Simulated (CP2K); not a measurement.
Runs of CP2K 2026.2 on CuO (Tenorite). It takes space group Cc (No. 9, monoclinic). The conventional cell has a = 4.689 Å, b = 3.427 Å, c = 5.132 Å, α = 90.00°, β = 99.65°, γ = 90.00°. Cu (site symmetry 1) has 4 O at 1.91 to 2.02 Å as nearest neighbours. Around O (site symmetry 1) lie 4 Cu at 1.91 to 2.02 Å. 

```tsv
task	level	cell	EPS_DEFAULT	NGRIDS	points a segment of the path (NPOINTS)	bands added on the path	MPI ranks	gap on the mesh (eV)	pressure (GPa)	largest force (eV/Å)
band structure	PBEsol	strain_c = 0.04	1.0E-9	5	8	4	4	none	-6.8	-
single point	PBE	as given	1.0E-10	5	-	-	2	none	8.8	(a)
band structure	PBEsol	strain_c = -0.02	1.0E-9	5	8	4	4	none	(b)	0.90
single point	PBE	atoms moved at random, drawn with an rms of 0.05 Å	1.0E-10	4	-	-	2	none	9.7	1.71
band structure	PBEsol	strain_c = 0.02	1.0E-9	5	8	4	4	none	-3.1	-
```

Alike in all rows: potentials or basis POTENTIAL_UZH Cu GTH-PBE-q11, O GTH-PBE-q6; TZVP-MOLOPT-PBE-GTH basis; no spin polarisation; k mesh 10 × 10 × 5; smearing fermi-dirac 0.05 eV.

Task: Fill in the values left out.

Result: (a) 0.86; (b) 5.9.

Caveats: the basis of atomic orbitals isn't converged, which shifts pressures, moduli and gaps; the run has no spin polarisation; semilocal functionals often make such compounds metallic where correlation or magnetic order opens a gap, which also shifts bond lengths; the potentials were made for another functional, which shifts forces and pressure (some runs); the forces don't sum to zero, a sign of grid noise (some runs).

A gap of «none» marks a metal or a gap under the smearing width.

Wall-clock times with 4 atoms in the input: PBEsol band structure (3 runs), 60 to 65 s each on 4 MPI ranks of Arm Neoverse V2; PBE single point (2 runs), 99 s to 2 min each on 2 MPI ranks of Intel Xeon 6975P-C (Granite Rapids). Launch command of the longest: `OMP_NUM_THREADS=1 mpirun -n 2 cp2k.psmp -i cuo_scf.inp -o cuo_scf.out`. This isn't a like-for-like benchmark. The hosts were shared with other jobs.
